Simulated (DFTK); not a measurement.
Runs of DFTK 0.8.2 on SiC (Moissanite 3C). The structure is cubic, space group F-43m (No. 216). Conventional cell: a = 4.358 Å, b = 4.358 Å, c = 4.358 Å, α = 90.00°, β = 90.00°, γ = 90.00°. Si (site symmetry -43m) has 4 C at 1.89 Å as nearest neighbours. Around C (site symmetry -43m) lie 4 Si at 1.89 Å. 

| level | potentials or basis | cutoff (eV) | gap on the mesh (eV) | pressure (GPa) |
| --- | --- | --- | --- | --- |
| WC | SG15 1.2 (PBE) | 1225 | 1.27 | 2.4 |
| BLYP | SG15 1.2 (PBE) | 1225 | 1.76 | 6.5 |
| RPBE | SG15 1.2 (PBE) | 1225 | 1.45 | 4.0 |
| SCAN | SG15 1.2 (PBE) | 1225 | 1.69 | 1.2 |
| TASK | SG15 1.2 (PBE) | 1225 | (c) | 2.7 |
| PBEsol | SG15 1.2 (PBE) | 1225 | 1.23 | 2.7 |
| r2SCAN | SG15 1.2 (PBE) | 1225 | 1.72 | 1.2 |
| AM05 | SG15 1.2 (PBE) | 1225 | 1.21 | 2.7 |
| PBE | SG15 1.2 (PBE) | 1225 | 1.38 | (b) |
| LDA | SG15 1.2 (PBE) | 1225 | 1.22 | 2.7 |
| PBEsol | dojo.nc.sr.pbesol.v0_4_1.standard.upf (PBEsol) | 1116 | 1.24 | (a) |

Alike in all rows: task single point; no spin polarisation; cell as given; k mesh 10 × 10 × 10; smearing fermi-dirac 0.05 eV.

**Question.** Estimate the missing entries.

**Answer.** (a) -0.1; (b) 3.5; (c) 2.08.

Caveats: the potentials were made for another functional, which shifts forces and pressure (some runs).

A k mesh can miss the band edges.

Timing: 11 timed runs behind this (inputs of 2 atoms) took 69 s to 3.2 min of wall time each (median 81 s), on one thread of AMD EPYC 9R45 (Zen 5) or Intel Xeon 6975P-C (Granite Rapids). Among them: LDA single point, 69 s; AM05 single point, 78 s; BLYP single point, 84 s; TASK single point, 3.2 min. Each time covers all that its run computed. The hosts were shared with other jobs, which can slow a run.
